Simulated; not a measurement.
# LaI2 under changes of volume

One of the cells (35.815 Å³/atom); the others are scaled copies at fixed shape and fractional positions:

```
CELL_PARAMETERS angstrom
-1.96100 1.96100 6.98500
1.96100 -1.96100 6.98500
1.96100 1.96100 -6.98500
ATOMIC_POSITIONS crystal
La 0.00000 0.00000 0.00000
I 0.63500 0.63500 0.00000
I 0.36500 0.36500 0.00000
```

| Property | Result |
| --- | --- |
| Program | unnamed code |
| Functional | PBE |
| Potentials or basis | built-in PAW |
| Cutoff | 420 eV (not typed: the program's choice for these potentials) |
| k mesh | 10 × 10 × 10 |
| Occupations | fermi-dirac, width 0.05 eV |
| Spin | no spin polarisation |

```csv
volume (Å³/atom),energy over the lowest point (meV/atom),pressure (GPa),largest force (eV/Å)
33.666,?,?,?
34.382,22.15,3.0,0.186
35.098,10.83,2.1,0.077
35.815,3.64,1.2,0.022
36.531,0.16,0.4,0.114
37.247,0.00,-0.3,0.198
37.963,2.81,-0.9,0.276
```

**Question.** What does the run at 33.666 Å³/atom give?

**Answer.** Energy over the lowest point 38.10 meV/atom; pressure 4.1 GPa; largest force 0.304 eV/Å.

Worked out: A Birch-Murnaghan fit of order 3 (a polynomial in V^(-2/3)) to the other rows has its minimum at 36.92 Å³/atom with B0 = V·E''(V) = 36 GPa and B' = 4.7 at fixed shape and positions, which overstates the stiffness. It gives 38.09 meV/atom at 33.666 Å³/atom, against the run's 38.10, and -dE/dV = 4.1 GPa, against 4.1.

Energies are extrapolated to zero smearing.

Caveats: an odd number of electrons without spin polarisation forces a metal; a magnetic or distorted state may lie lower.

Timing: 7 timed runs behind this (PBE single point; inputs of 3 atoms) needed 8.6 to 12 s of wall time each (median 11 s), on 2 threads of Intel Xeon at 2.7 GHz. Launch command: `dft run input.yaml --threads 2 --pin off --max-ram 5120MiB --backend cpu --events-out ev --progress --plain --runs-dir out`. The hosts were shared with other jobs. The program was a development build.
